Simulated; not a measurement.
The system is CuO (Tenorite).

```
Cu O
1.0
     2.34185   -1.71130    0.00000
     2.34185    1.71130    0.00000
    -0.85003    0.00000    5.05787
Cu O
2 2
Direct
  0.50000 0.00000 0.50000
  0.00000 0.50000 0.00000
  0.41840 0.58160 0.75000
  0.58160 0.41840 0.25000
```

Base run:

```yaml
Program: an electronic-structure code
Functional: r2SCAN
Potentials_or_basis: built-in PAW
Cutoff: "500 eV (not typed: the program's choice for these potentials)"
k_mesh: 10 × 10 × 5
Occupations: fermi-dirac, width 0.05 eV
Spin: no spin polarisation
```

Its results: band gap on the k mesh none (metal or under the smearing width); pressure -1.3 GPa; largest force 0.285 eV/Å.

Task: After a change of settings the same cell gave: band gap on the k mesh none (metal or under the smearing width); pressure 11.3 GPa; largest force 0.191 eV/Å. Which change was it?
A. functional from r2SCAN to PBEsol; cutoff from 500 eV (not typed: the program's choice for these potentials) to 420 eV (not typed: the program's choice for these potentials)
B. functional from r2SCAN to PBE; cutoff from 500 eV (not typed: the program's choice for these potentials) to 420 eV (not typed: the program's choice for these potentials); occupations from fermi-dirac, width 0.05 eV to gaussian, width 0.02 eV
C. functional from r2SCAN to revPBE; cutoff from 500 eV (not typed: the program's choice for these potentials) to 420 eV (not typed: the program's choice for these potentials)
D. functional from r2SCAN to RPBE; cutoff from 500 eV (not typed: the program's choice for these potentials) to 420 eV (not typed: the program's choice for these potentials)

Result: D.

Caveats: the run has no spin polarisation; semilocal functionals often make such compounds metallic where correlation or magnetic order opens a gap, which also shifts bond lengths; the PAW data sets come from PBE, with cores solved anew for the run's functional, which leaves a small shift of forces and pressure.

Wall times with 4 atoms in the input: PBE single point (12 runs), 7.2 to 11 s each; PBEsol band structure, 16 s; revPBE band structure, 18 s; RPBE band structure, 19 s; r2SCAN band structure, 32 s. They ran on 2 threads of Intel Xeon at 2.5 GHz (Skylake/Cascade Lake). Launch command: `dft run input.yaml --threads 2 --pin off --max-ram 5632MiB --backend cpu --events-out ev --progress --plain --runs-dir out`. This isn't a like-for-like benchmark. The hosts were shared, so the times are rough. The program was a development build.
